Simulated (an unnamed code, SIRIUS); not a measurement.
This is a calculation of SiRu for SIRIUS 7.12.0. The cell comes from a database or a generator and needn't be the stable form of this composition.

The input sirius.json:

```json
{
  "control": {
    "processing_unit": "cpu",
    "std_evp_solver_name": "lapack",
    "gen_evp_solver_name": "lapack",
    "verbosity": 2,
    "print_forces": true,
    "ortho_rf": true,
    "use_second_variation": true,
    "rmt_max": 3.0,
    "num_bands_to_print": 24,
    "save_wf": true
  },
  "parameters": {
    "electronic_structure_method": "full_potential_lapwlo",
    "xc_functionals": ["XC_GGA_X_PBE_SOL", "XC_GGA_C_PBE_SOL"],
    "core_relativity": "dirac",
    "valence_relativity": "iora",
    "num_fv_states": 77,
    "smearing": "fermi_dirac",
    "smearing_width": 0.0018374661,
    "pw_cutoff": 20,
    "gk_cutoff": 3.86,
    "lmax_apw": 10,
    "lmax_rho": 8,
    "lmax_pot": 8,
    "num_mag_dims": 0,
    "auto_rmt": 0,
    "ngridk": [6, 6, 6],
    "shiftk": [0, 0, 0],
    "num_dft_iter": 80,
    "energy_tol": 1e-07,
    "density_tol": 1e-05,
    "use_symmetry": true
  },
  "settings": {"tol_ne": 1e-10},
  "iterative_solver": {"type": "exact"},
  "mixer": {"type": "anderson", "beta": 0.5, "max_history": 8},
  "unit_cell": {
    "lattice_vectors": [[8.8979556999, 0.0, 0.0], [0.0, 8.8979556999, 0.0], [0.0, 0.0, 8.8979556999]],
    "atom_types": ["Ru", "Si"],
    "atom_files": {"Ru": "Ru.json", "Si": "Si.json"},
    "atoms": {
      "Ru": [
        [0.12940551, 0.12940551, 0.12940551],
        [0.37059449, 0.87059449, 0.62940551],
        [0.62940551, 0.37059449, 0.87059449],
        [0.87059449, 0.62940551, 0.37059449]
      ],
      "Si": [
        [0.83757773, 0.83757773, 0.83757773],
        [0.66242227, 0.16242227, 0.33757773],
        [0.33757773, 0.66242227, 0.16242227],
        [0.16242227, 0.33757773, 0.66242227]
      ]
    }
  }
}
```

Potentials or basis: all-electron FP-LAPW, apw+lo standard.

Launch:

```console
$ OMP_NUM_THREADS=1 sirius.scf --input=sirius_start.json --output=start.json
$ OMP_NUM_THREADS=1 sirius.scf --input=sirius.json --output=output.json --task=1
```

Question: Set up the same calculation for the unnamed code. Potentials or basis there: all-electron LAPW, scalar-relativistic.

Answer: As run (cutoffs and basis follow the program's own potentials, and thresholds, step limits or extra output files can differ):

input.yaml

```yaml
crystal:
  lattice:
    - [4.70859538, 0.0, 0.0]
    - [0.0, 4.70859538, 0.0]
    - [0.0, 0.0, 4.70859538]
  atoms:
    - { symbol: Ru, position: [0.12940551, 0.12940551, 0.12940551] }
    - { symbol: Ru, position: [0.37059449, 0.87059449, 0.62940551] }
    - { symbol: Ru, position: [0.62940551, 0.37059449, 0.87059449] }
    - { symbol: Ru, position: [0.87059449, 0.62940551, 0.37059449] }
    - { symbol: Si, position: [0.83757773, 0.83757773, 0.83757773] }
    - { symbol: Si, position: [0.66242227, 0.16242227, 0.33757773] }
    - { symbol: Si, position: [0.33757773, 0.66242227, 0.16242227] }
    - { symbol: Si, position: [0.16242227, 0.33757773, 0.66242227] }
kpoints:
  mp_grid: { grid: [6, 6, 6] }
scf:
  occupations: { method: fermi_dirac, width: 0.05 }
hamiltonian:
  xc: pbesol
  pseudopotentials: { kind: all_electron, lapw: { basis_error: 0.001 } }
output:
  forces: true
  stress: true
  eigenvalues: true
  populations: true
```

Potentials or basis: all-electron LAPW, scalar-relativistic.

Launch:

```bash
$ dft run input.yaml --threads 4 --pin off --max-ram 12288MiB --backend cpu --events-out ev --progress --plain --runs-dir out
```

Both were run:

|  | SIRIUS | unnamed code |
| --- | --- | --- |
| Largest force | 0.059 eV/Å | 0.045 eV/Å |

Where the unnamed code's input types no cutoff or centring, it takes its own default and a Γ-centred mesh.

Wall times with 8 atoms in the input: PBEsol single point in the unnamed code, 78 s on 4 threads of Intel Xeon at 2.5 GHz (Skylake/Cascade Lake). Time covers all that its run computed. The hosts were shared, so the times are rough. The unnamed code was a development build.
